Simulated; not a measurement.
Wanted: the native input for a run.

| Property | Result |
| --- | --- |
| Task | single point |
| Functional | PBE |
| Potentials or basis | built-in PAW |
| Cutoff | 420 eV (not typed: the program's choice for these potentials) |
| k mesh | 7 × 7 × 7 |
| Occupations | fermi-dirac, width 0.05 eV |
| Spin | no spin polarisation |

The system is Hf2Si.

```
Hf Si
1.0
    -3.27535    3.27535    2.58282
     3.27535   -3.27535    2.58282
     3.27535    3.27535   -2.58282
Hf Si
4 2
Direct
  0.15649 0.65649 0.81297
  0.65649 0.84351 0.50000
  0.84351 0.34351 0.18703
  0.34351 0.15649 0.50000
  0.75000 0.75000 0.00000
  0.25000 0.25000 0.00000
```

The cell comes from a database or a generator and needn't be the stable form of this composition.

One way to write it, as run:

input.yaml

```yaml
crystal:
  lattice:
    - [-3.275352224, 3.275352224, 2.582823393]
    - [3.275352224, -3.275352224, 2.582823393]
    - [3.275352224, 3.275352224, -2.582823393]
  atoms:
    - { symbol: Hf, position: [0.15648638, 0.65648638, 0.81297276] }
    - { symbol: Hf, position: [0.65648638, 0.84351362, 0.5] }
    - { symbol: Hf, position: [0.84351362, 0.34351362, 0.18702724] }
    - { symbol: Hf, position: [0.34351362, 0.15648638, 0.5] }
    - { symbol: Si, position: [0.75, 0.75, 0.0] }
    - { symbol: Si, position: [0.25, 0.25, 0.0] }
hamiltonian:
  xc: pbe
  pseudopotentials: { kind: paw }
kpoints:
  mp_grid: { grid: [7, 7, 7] }
scf:
  occupations: { method: fermi_dirac, width: 0.05 }
output:
  forces: true
  stress: true
  eigenvalues: true
```

Potentials or basis: built-in PAW.

The run is started by

```console
$ dft run input.yaml --threads 2 --pin off --max-ram 5120MiB --backend cpu --events-out ev --progress --plain --runs-dir out
```

It gave:

| Quantity | Value |
| --- | --- |
| Pressure | 2.2 GPa |
| Largest force | 0.095 eV/Å |
| Band gap on the k mesh | none (metal or under the smearing width) |

Wall time 6.1 s on 2 threads of AMD EPYC 7B13 (Zen 3), on a shared host, peak memory 0.62 GiB.
